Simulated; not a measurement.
ZnO: consecutive steps of a trajectory

Computed with DFT PBEsol, scalar-relativistic, plane waves, PAW. Cutoff 420 eV, shifted (0.5, 0.5, 0.5 steps) 2×2×2 k-points, Fermi–Dirac smearing of 0.1 eV. The mesh is coarse. No spin polarisation.

16 atoms, starting at 1.04 times the perfect crystal's volume (space group F-43m, the cell as given, not relaxed at this level); Langevin thermostat and barostat at 1200 K (friction 0.005 fs⁻¹), target pressure 10 GPa; 69 steps of 4 fs. The run is short and not equilibrated. The steps keep the starting cell's plane waves. The time step is on the long side.

Positions in Å, velocities in 0.01 Å/fs, forces in eV/Å; dE is the potential energy from the first frame shown.

```xyz
16
Lattice="-4.5613 4.5613 0.0000 -4.5613 0.0000 4.5613 0.0000 4.5613 4.5613" Properties=species:S:1:pos:R:3:v100:R:3:forces:R:3 pbc="T T T" time_fs=92.00 dE_eV=0.0000 T_K=693
Zn    0.2435   -0.1183   -0.1678    0.0431   -0.2548   -0.0487   -1.1110    2.1207   -0.0828
Zn   -2.2786    2.2152   -0.1027    0.1538    0.2355   -0.1326   -0.2433   -1.3714    0.8752
Zn   -2.4193    0.0154    2.2892   -0.2024   -0.0478    0.1267    1.8392    0.7782   -0.1079
Zn    0.0276    2.3135    2.1877    0.1803    0.2853   -0.0398    0.5169   -0.6519   -0.2581
Zn   -4.4183    2.3436    2.4141    0.2212   -0.2698    0.0644   -0.7707   -0.2623   -0.4713
Zn   -2.3560    4.4743    2.1673    0.1610    0.0859   -0.1962    1.3039    0.5955    0.1523
Zn   -2.0149    2.5230    4.6495   -0.0277   -0.0178    0.1795   -0.6084   -0.7106    0.1982
Zn   -4.7757    4.5292    4.5279   -0.2505   -0.0567    0.1154    1.4406    0.3292   -0.3842
O    -5.7882    3.3733    3.4292    0.5338    0.5150   -0.7626    0.5544    0.4228   -0.9536
O    -3.1971    1.2847    3.4346    0.5146    0.3938   -1.4638   -0.4494    0.1852    1.1721
O    -3.4562    3.4157    1.0667    1.0161    0.3498   -0.3827    0.7292   -1.2824    0.3870
O    -5.5508    5.7079    5.7428    0.7902    0.3834   -0.8490   -0.8964    0.9916    0.3807
O    -1.0934    1.1468    1.1647    0.8046   -0.0640    0.2549   -0.1997   -0.3623   -0.8330
O    -3.3845    3.6090    5.6502   -0.0022    0.1911    0.0775   -0.5716   -1.6480   -0.9387
O    -3.3412    5.6056    3.2777    1.5962    0.0478   -1.2520   -1.1572    0.8084    0.8312
O    -1.0089    3.4969    3.3089    1.5448   -0.2179    0.9101   -0.3762    0.0574    0.0329
16
Lattice="-4.5528 4.5528 0.0000 -4.5528 0.0000 4.5528 0.0000 4.5528 4.5528" Properties=species:S:1:pos:R:3:v100:R:3:forces:R:3 pbc="T T T" time_fs=96.00 dE_eV=0.3141 T_K=661
Zn    0.2448   -0.1254   -0.1686    0.0571   -0.0954    0.0033   -0.7038    2.5479    0.2891
Zn   -2.2671    2.2191   -0.1059    0.2231    0.1707   -0.0407    0.0395   -1.3225    0.6910
Zn   -2.4231    0.0135    2.2894   -0.2074   -0.0516    0.0897    2.0938    0.5852   -0.3780
Zn    0.0346    2.3182    2.1845    0.1746    0.1603    0.0826    0.5941   -0.7749   -0.2960
Zn   -4.4039    2.3268    2.4121    0.0895   -0.3454    0.0508   -0.8279    0.0516   -0.7628
Zn   -2.3451    4.4723    2.1537    0.1817    0.2185   -0.2895    1.7982    0.2136    0.0256
Zn   -2.0149    2.5141    4.6487   -0.1586   -0.1924    0.2066   -0.5796   -0.5909    0.0449
Zn   -4.7744    4.5197    4.5232   -0.1222   -0.0034    0.0629    1.6085    0.1237   -0.6063
O    -5.7530    3.3898    3.3832    0.6679    0.5884   -1.1805    0.3606    0.0955   -0.6343
O    -3.1663    1.2995    3.3731    0.7275    0.4812   -1.2142   -0.4530    0.3024    1.8518
O    -3.4070    3.4148    1.0471    1.1166   -0.0963   -0.4929    0.6608   -1.4207    0.4384
O    -5.5103    5.7174    5.6994    0.7049    0.6244   -0.7512   -1.0329    1.0259    0.6772
O    -1.0598    1.1387    1.1711    0.7636   -0.2297    0.1467   -0.3243   -0.3296   -1.0707
O    -3.3755    3.6053    5.6377    0.1329   -0.0394   -0.2027   -0.5963   -1.6567   -1.1385
O    -3.2797    5.6017    3.2233    1.1361    0.3258   -1.0979   -1.4478    1.2125    1.3876
O    -0.9441    3.4824    3.3413    1.5099   -0.1978    0.9559   -1.1899   -0.0632   -0.5188
16
Lattice="-4.5436 4.5436 0.0000 -4.5436 0.0000 4.5436 0.0000 4.5436 4.5436" Properties=species:S:1:pos:R:3:v100:R:3:forces:R:3 pbc="T T T" time_fs=100.00 dE_eV=0.5962 T_K=534
Zn    0.2443   -0.1264   -0.1682   -0.0436    0.0400    0.0142   -0.1629    2.8918    0.9044
Zn   -2.2560    2.2212   -0.1106    0.1109    0.1561   -0.2097    0.3604   -1.2648    0.5066
Zn   -2.4265    0.0116    2.2880   -0.2021   -0.0482    0.0625    2.2000    0.4144   -0.6306
Zn    0.0423    2.3195    2.1827    0.2161    0.1370    0.0450    0.5966   -0.8671   -0.3635
Zn   -4.3934    2.3070    2.4091   -0.0109   -0.4036    0.0375   -0.8474    0.3295   -0.9662
Zn   -2.3303    4.4731    2.1395    0.3279    0.2624   -0.2065    1.9981   -0.1126   -0.1082
Zn   -2.0149    2.5025    4.6490   -0.0404   -0.1288    0.2744   -0.5498   -0.4291   -0.1413
Zn   -4.7686    4.5099    4.5157   -0.0728   -0.0367    0.0135    1.6238    0.0028   -0.7117
O    -5.7160    3.4090    3.3285    0.5791    0.6799   -1.1685    0.1870   -0.1683   -0.2208
O    -3.1341    1.3198    3.3282    0.5719    0.6683   -0.6402   -0.3902    0.3280    2.2974
O    -3.3548    3.3969    1.0285    1.1365   -0.4293   -0.3298    0.5323   -1.2151    0.4305
O    -5.4747    5.7368    5.6631    0.5160    0.8997   -0.4765   -1.0501    0.8159    0.8100
O    -1.0265    1.1240    1.1737    0.7843   -0.3858    0.0808   -0.3930   -0.2748   -1.2654
O    -3.3674    3.5966    5.6161   -0.0709   -0.0199   -0.3124   -0.6048   -1.5430   -1.1785
O    -3.2304    5.6101    3.1821    0.9869    0.6849   -0.6012   -1.5717    1.4011    1.6942
O    -0.8894    3.4654    3.3681    1.0439   -0.3318    0.6572   -1.9283   -0.3087   -1.0566
16
Lattice="-4.5346 4.5346 0.0000 -4.5346 0.0000 4.5346 0.0000 4.5346 4.5346" Properties=species:S:1:pos:R:3:v100:R:3:forces:R:3 pbc="T T T" time_fs=104.00 dE_eV=0.6874 T_K=579
Zn    0.2424   -0.1201   -0.1659   -0.0125    0.2671    0.1016    0.3161    3.0285    1.4903
Zn   -2.2491    2.2232   -0.1170    0.0198    0.1724   -0.1262    0.7682   -1.1993    0.3591
Zn   -2.4278    0.0122    2.2810   -0.1084    0.0786   -0.1899    2.0681    0.3377   -0.8157
Zn    0.0525    2.3189    2.1800    0.2933    0.0635    0.0387    0.5154   -0.9087   -0.4041
Zn   -4.3847    2.2897    2.4028    0.0090   -0.2252   -0.1184   -0.7346    0.4830   -1.0526
Zn   -2.3098    4.4749    2.1257    0.4580    0.2784   -0.2651    1.8580   -0.1216    0.0105
Zn   -2.0136    2.4922    4.6515   -0.0974   -0.1331    0.3102   -0.5610   -0.2589   -0.3153
Zn   -4.7585    4.5024    4.5040    0.0969    0.1176   -0.1451    1.4826    0.0618   -0.7148
O    -5.6729    3.4253    3.2728    0.9799    0.4682   -1.2385   -0.0673   -0.2578    0.1631
O    -3.1053    1.3466    3.3105    0.5726    0.7766    0.0909   -0.2676    0.0634    2.3188
O    -3.2975    3.3699    1.0153    1.3624   -0.5245   -0.2344    0.2354   -0.7315    0.4020
O    -5.4478    5.7608    5.6386    0.2923    0.8231   -0.1857   -0.9492    0.3751    0.7675
O    -0.9925    1.1069    1.1722    0.8057   -0.3561   -0.0573   -0.4646   -0.2524   -1.3824
O    -3.3741    3.5821    5.5824   -0.5768   -0.3074   -0.7783   -0.3935   -1.2243   -0.8926
O    -3.1927    5.6361    3.1630    0.5906    1.1403   -0.0601   -1.4595    1.0721    1.4966
O    -0.8542    3.4456    3.3875    0.5786   -0.3304    0.6049   -2.3464   -0.4672   -1.4304
16
Lattice="-4.5259 4.5259 0.0000 -4.5259 0.0000 4.5259 0.0000 4.5259 4.5259" Properties=species:S:1:pos:R:3:v100:R:3:forces:R:3 pbc="T T T" time_fs=108.00 dE_eV=0.6160 T_K=614
Zn    0.2444   -0.1055   -0.1611    0.1391    0.4418    0.1312    0.4206    2.7324    1.6854
Zn   -2.2439    2.2233   -0.1203    0.0434    0.0419   -0.0563    1.2601   -1.1773    0.1616
Zn   -2.4256    0.0170    2.2690   -0.0229    0.1612   -0.1958    1.8045    0.3000   -0.9468
Zn    0.0639    2.3150    2.1767    0.2801   -0.0345    0.0040    0.3755   -0.8486   -0.3863
Zn   -4.3753    2.2757    2.3929    0.0553   -0.2568   -0.1433   -0.4044    0.4479   -1.0429
Zn   -2.2865    4.4750    2.1116    0.4813    0.1608   -0.2243    1.5876    0.2285    0.4513
Zn   -2.0149    2.4808    4.6574   -0.1595   -0.1919    0.4261   -0.5552   -0.0468   -0.4473
Zn   -4.7456    4.4961    4.4876    0.0900   -0.0002   -0.2491    1.2336    0.2853   -0.6902
O    -5.6212    3.4368    3.2157    1.0156    0.4455   -1.2692   -0.4813   -0.1615    0.4955
O    -3.0772    1.3752    3.3198    0.5360    0.7247    0.6446   -0.2599   -0.4127    1.9384
O    -3.2297    3.3423    1.0077    1.6474   -0.4658   -0.0499   -0.3290   -0.1614    0.3722
O    -5.4300    5.7819    5.6257    0.1021    0.7145    0.0598   -0.7730   -0.1683    0.6269
O    -0.9606    1.0923    1.1663    0.6838   -0.2717   -0.1301   -0.5666   -0.2951   -1.4508
O    -3.3965    3.5635    5.5388   -0.8102   -0.2309   -0.8057    0.0393   -0.7923   -0.3292
O    -3.1745    5.6714    3.1612    0.0533    1.0709    0.2023   -1.1458    0.3285    0.9420
O    -0.8456    3.4242    3.3942   -0.2127   -0.3862    0.0605   -2.2059   -0.2584   -1.3800
16
Lattice="-4.5177 4.5177 0.0000 -4.5177 0.0000 4.5177 0.0000 4.5177 4.5177" Properties=species:S:1:pos:R:3:v100:R:3:forces:R:3 pbc="T T T" time_fs=112.00 dE_eV=0.5605 T_K=712
Zn    0.2478   -0.0866   -0.1543    0.0483    0.4766    0.1882    0.2171    2.1198    1.5196
Zn   -2.2346    2.2208   -0.1230    0.2292    0.0341   -0.0968    1.7815   -1.1941   -0.0298
Zn   -2.4238    0.0255    2.2532   -0.1136    0.2706   -0.3845    1.5625    0.3729   -0.9311
Zn    0.0729    2.3093    2.1734    0.1703   -0.0386    0.0316    0.2177   -0.7811   -0.3725
Zn   -4.3649    2.2618    2.3817    0.0799   -0.2368   -0.2003    0.0610    0.3152   -0.9530
Zn   -2.2627    4.4734    2.0980    0.4911    0.1784   -0.2513    1.3105    0.6285    0.9379
Zn   -2.0182    2.4677    4.6654   -0.1901   -0.2303    0.3947   -0.5090    0.2623   -0.5025
Zn   -4.7340    4.4896    4.4670    0.0482    0.0945   -0.3698    0.9633    0.5974   -0.6573
O    -5.5714    3.4488    3.1582    0.9102    0.4930   -1.2790   -0.9043    0.0308    0.7565
O    -3.0552    1.4014    3.3553    0.2657    0.6386    1.3517   -0.3985   -1.0099    1.2218
O    -3.1633    3.3134    1.0027    1.3061   -0.6038   -0.0979   -0.9651    0.4176    0.4731
O    -5.4220    5.7977    5.6225   -0.1721    0.5403    0.2724   -0.5488   -0.7302    0.4466
O    -0.9300    1.0758    1.1488    0.7513   -0.4551   -0.6321   -0.6756   -0.2889   -1.3891
O    -3.4242    3.5465    5.4964   -0.8364   -0.2535   -0.7413    0.4784   -0.4453    0.2301
O    -3.1685    5.7059    3.1739   -0.0105    1.0699    0.6398   -0.8975   -0.5223    0.2484
O    -0.8606    3.4050    3.3840   -0.5542   -0.2071   -0.2163   -1.6933    0.2272   -0.9987
16
Lattice="-4.5094 4.5094 0.0000 -4.5094 0.0000 4.5094 0.0000 4.5094 4.5094" Properties=species:S:1:pos:R:3:v100:R:3:forces:R:3 pbc="T T T" time_fs=116.00 dE_eV=0.6084 T_K=799
Zn    0.2480   -0.0658   -0.1420   -0.0241    0.5389    0.4032   -0.0036    1.4460    1.1706
Zn   -2.2215    2.2180   -0.1260    0.2379    0.0316   -0.0684    2.2906   -1.2622   -0.2599
Zn   -2.4235    0.0391    2.2322   -0.1015    0.4140   -0.4550    1.4001    0.4838   -0.7814
Zn    0.0823    2.3043    2.1708    0.2998    0.0014    0.0366    0.0012   -0.7952   -0.4068
Zn   -4.3555    2.2486    2.3665    0.0053   -0.2189   -0.3318    0.6206    0.1593   -0.7352
Zn   -2.2362    4.4735    2.0830    0.6215    0.2477   -0.2966    1.0495    0.8246    1.2707
Zn   -2.0235    2.4542    4.6750   -0.2564   -0.2041    0.5181   -0.3376    0.6562   -0.5407
Zn   -4.7198    4.4853    4.4445    0.2209    0.1130   -0.3454    0.7517    0.8550   -0.6407
O    -5.5290    3.4602    3.1051    0.6610    0.4230   -1.0642   -1.2493    0.2787    0.9604
O    -3.0420    1.4219    3.4110    0.0780    0.4420    1.6207   -0.7085   -1.6301    0.2132
O    -3.1070    3.2823    0.9985    1.1521   -0.5784    0.0186   -1.5218    1.0064    0.7797
O    -5.4230    5.8095    5.6242   -0.3422    0.5115    0.3106   -0.2646   -1.3037    0.2740
O    -0.9027    1.0563    1.1116    0.5160   -0.3990   -1.0850   -0.7797   -0.1049   -1.0619
O    -3.4419    3.5224    5.4570   -0.3347   -0.5768   -0.6647    0.6896   -0.0637    0.7029
O    -3.1699    5.7292    3.1924   -0.3450    0.5395    0.5050   -0.8160   -1.2256   -0.3553
O    -0.8871    3.3893    3.3632   -0.7850   -0.2085   -0.4624   -1.1223    0.6755   -0.5896
```

Problem. What is the next frame? The thermostat's random kicks make it one of many possible.

Solution.
```xyz
16
Lattice="-4.5009 4.5009 0.0000 -4.5009 0.0000 4.5009 0.0000 4.5009 4.5009" Properties=species:S:1:pos:R:3:v100:R:3:forces:R:3 pbc="T T T" time_fs=120.00 dE_eV=0.6859 T_K=865
Zn    0.2452   -0.0411   -0.1254   -0.0965    0.6685    0.4025   -0.0840    0.7029    0.6945
Zn   -2.2056    2.2135   -0.1302    0.3528   -0.0539   -0.1621    2.5006   -1.3436   -0.5637
Zn   -2.4185    0.0586    2.2115    0.1250    0.5672   -0.3677    1.3082    0.5212   -0.6100
Zn    0.0935    2.2998    2.1678    0.2623   -0.0154    0.0143   -0.3049   -0.8233   -0.4631
Zn   -4.3446    2.2336    2.3472    0.1479   -0.3242   -0.4048    1.0955    0.1055   -0.4360
Zn   -2.2045    4.4748    2.0704    0.7473    0.2315   -0.1342    0.8273    0.7956    1.4368
Zn   -2.0323    2.4416    4.6862   -0.3626   -0.1852    0.4775    0.0135    1.0461   -0.5765
Zn   -4.6980    4.4844    4.4218    0.4262    0.2630   -0.3748    0.6779    0.9478   -0.6129
O    -5.4955    3.4706    3.0605    0.4781    0.4387   -0.8604   -1.4226    0.4132    1.1191
O    -3.0360    1.4281    3.4731   -0.1095   -0.0601    1.6765   -1.1256   -2.1178   -0.8457
O    -3.0648    3.2558    1.0029    0.6251   -0.3990    0.3182   -1.9035    1.3395    0.9701
O    -5.4321    5.8109    5.6281   -0.5753    0.0466    0.3916    0.0753   -1.7643    0.1468
O    -0.8865    1.0367    1.0585    0.1896   -0.4397   -1.3986   -0.9500    0.2823   -0.4915
O    -3.4413    3.4907    5.4325    0.0248   -0.6179   -0.0228    0.5385    0.4512    0.9643
O    -3.1853    5.7305    3.2005   -0.7012    0.0199    0.1818   -0.6747   -1.5405   -0.4858
O    -0.9205    3.3725    3.3399   -0.9040   -0.2808   -0.3521   -0.5715    0.9842   -0.2466
```

Wall-clock times with 16 atoms in the input: PBEsol single point, 1.9 s; PBEsol dynamics run, 1.8 min. They ran on 4 threads (processor not recorded). Launch command: `dft run input.yaml --threads 4 --pin off --max-ram 5120MiB --backend cpu --events-out ev --progress --plain --runs-dir out`. Each time covers all that its run computed. The program was a development build.
